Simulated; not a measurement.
SnAu: equilibrium cell

Method: DFT PBE, scalar-relativistic, plane waves, PAW. Each run relaxes cell and atoms to zero pressure from this start:

```
Sn Au
1.0
     4.31400    0.00000    0.00000
    -2.15700    3.73603    0.00000
     0.00000    0.00000    5.51200
Sn Au
2 2
Cartesian
  0.0000 2.4907 1.3780
  2.1570 1.2453 4.1340
  0.0000 0.0000 0.0000
  0.0000 0.0000 2.7560
```

The plane-wave cutoff is 420 eV and the occupation rule is Gaussian smearing, 0.1 eV. The spin treatment is unpolarised.

Lengths are those of the conventional cell, space group P6_3/mmc.

```csv
k-mesh,a (Å),c (Å),volume (Å³/atom),gap on mesh (eV)
1×1×1,4.297,6.509,26.02,1.10
3×3×1,3.890,7.541,24.71,metal
3×3×2,4.360,5.806,23.89,metal
6×6×4,4.398,5.707,23.90,metal
12×12×8,4.414,5.670,23.92,metal
```

Cost: 5 runs of about 2.7 core-minutes in all, on Arm Neoverse V1 (shared hosts).